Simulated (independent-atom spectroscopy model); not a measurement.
Simulated without chemical shifts from Dirac-Slater cross sections, dipole angular factors and TPP-2M paths; analyser transmission is flat. The TPP-2M gap parameter is set to 0, which shortens the paths if the solid is an insulator. Listed are full shells bound by more than 14 eV, with kinetic energy above 150 eV and area above 1 % of the strongest (a doublet is listed only if both partners pass the cuts on binding and kinetic energy, and then whole if its stronger partner passes 1 %); Auger lines and the 2s levels of N, O and F are left out, and shallow levels are bands in real solids. Conditions: photon energy 1486.7 eV, 45° between source and analyser; density 6.018 g/cm³.

Question: Every element of the compound shows at least one peak. Which elements are present, and in what ratio?

| binding energy (eV) | relative intensity |
| --- | --- |
| 18.1 | 12.8 |
| 18.3 | 3.0 |
| 20.7 | 9.1 |
| 34.8 | 2.1 |
| 83.3 | 10.1 |
| 106.4 | 3.9 |
| 136.9 | 100.0 |
| 141.7 | 78.4 |
| 147.0 | 3.8 |
| 294.6 | 18.0 |
| 297.3 | 9.3 |
| 378.6 | 13.6 |
| 412.2 | 85.2 |
| 434.3 | 58.2 |
| 532.0 | 22.9 |
| 643.5 | 34.4 |
| 761.9 | 10.2 |
| 891.8 | 7.7 |

In this model the signal per atom, relative to the largest, is 1.00 for the peak at 136.9, 0.180 for the peak at 294.6, 0.153 for the peak at 532.0.

Answer: K₂Pb₂O₃. Assignments: 18.1 Pb 5d5/2, 18.3 K 3p, 20.7 Pb 5d3/2, 34.8 K 3s, 83.3 Pb 5p3/2, 106.4 Pb 5p1/2, 136.9 Pb 4f7/2, 141.7 Pb 4f5/2, 147.0 Pb 5s, 294.6 K 2p3/2, 297.3 K 2p1/2, 378.6 K 2s, 412.2 Pb 4d5/2, 434.3 Pb 4d3/2, 532.0 O 1s, 643.5 Pb 4p3/2, 761.9 Pb 4p1/2, 891.8 Pb 4s. Intensity over signal per atom gives Pb 100.0/1.00 ≈ 100, K 18.0/0.180 ≈ 100, O 22.9/0.153 ≈ 150, in the ratio 2 : 2 : 3.
